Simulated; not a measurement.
## A series in volume ratio on LaSi3Ir

All results are calculated. Plane-wave density functional theory, PAW datasets, Gaussian smearing 0.05 eV: equation of state, the given zero-pressure cell scaled in volume with shape and atoms relaxed.

The cell before it is scaled or strained (space group I4mm, No. 107):
```
cell vectors (Å)
  -2.1354     2.1354     4.9228
   2.1354    -2.1354     4.9228
   2.1354     2.1354    -4.9228
atoms (fractions of the cell vectors)
La  0.99880  0.99880  0.00000
Si  0.76230  0.26230  0.50000
Si  0.26230  0.76230  0.50000
Si  0.41220  0.41220  0.00000
Ir  0.65400  0.65400  0.00000
```

Settings of every row: functional r2SCAN; exact exchange fraction 0; fraction rule fixed; exchange screening 0 Å⁻¹; dispersion D4; spin treatment none; moment partition spheres; spin axis none; wave cutoff 500 eV; k mesh 8x8x8.

Atom hubbard u: 0 on all atoms.

Limits: no spin-orbit coupling, which matters for these elements.

```csv
row,volume ratio,V (Å³/atom),pressure (GPa),energy above given cell (meV per atom)
1,0.96,17.24,5.87,12.64
2,0.98,17.599,?,?
3,1,17.958,0,0
4,1.02,18.317,-2.48,2.82
5,1.04,18.676,-4.72,10.91
```

Question: what pressure and energy above given cell should row 2 give?

Worked fit of pressure. Take u = (V_r/V)^(2/3) − 1 with V_r = 18.137 Å³ an atom, which is twice the finite (Eulerian) strain; such expansions in the strain, on which the Birch-Murnaghan equation of state is built, carry the rest volume and the bulk modulus. The shown rows have u = 0.03439, 0.00663, -0.00656, -0.01933. Least squares give pressure = −1.271 + 188.84 × u + 546.4 × u² GPa; a straight line predicts inner rows, each left out in turn, worse (root mean square 0.24 against 0.013 GPa). The rows lie off it by 0.00, -0.01, 0.01, 0.00. The pressure vanishes at u = 0.0066, or V = 17.96 Å³ an atom, and there the bulk modulus with shape and atoms relaxed is B = −V dP/dV = (2/3)(1 + u) dP/du = 132 GPa. The withheld row has u = 0.02028, so the fit gives −1.271 + 188.84 × (0.02028) + 546.4 × (0.02028)² = 2.78 GPa.

The calculation gave 2.77 GPa. The fit lies 0.01 GPa (0.094 % of the column's range) above it, one unit of the last digit.

Worked fit of energy above given cell. Take u = (V_r/V)^(2/3) − 1 with V_r = 18.137 Å³ an atom, which is twice the finite (Eulerian) strain; such expansions in the strain, on which the Birch-Murnaghan equation of state is built, carry the rest volume and the bulk modulus. The shown rows have u = 0.03439, 0.00663, -0.00656, -0.01933. Least squares give energy above given cell = 0.707 − 213.23 × u + 16288.7 × u² meV per atom; a straight line predicts inner rows, each left out in turn, worse (root mean square 7.2 against 0.027 meV per atom). The rows lie off it by 0.00, -0.01, 0.01, 0.00. Its lowest point lies at u = 0.0065, or V = 17.96 Å³ an atom, and the curvature there gives the bulk modulus with shape and atoms relaxed, B = (4/9)(1 + u)² E″(u)/V = 131 GPa. The withheld row has u = 0.02028, so the fit gives 0.707 − 213.23 × (0.02028) + 16288.7 × (0.02028)² = 3.08 meV per atom.

The calculation gave 3.04 meV per atom. The fit lies 0.04 meV per atom (1.3 % of the value, 0.32 % of the column's range) above it; its largest miss of a shown row is 0.01 meV per atom.

Cost: 5 of the runs behind this (inputs of 5 atoms) took 16 to 25 s of wall time each (median 23 s), on 8 threads of Arm Neoverse V1. Launch command: `dft run input.yaml --threads 8 --pin off --max-ram 12288MiB --backend cpu --events-out ev --progress --plain --runs-dir out`. The hosts were shared, so the times are rough. The program was a development build.
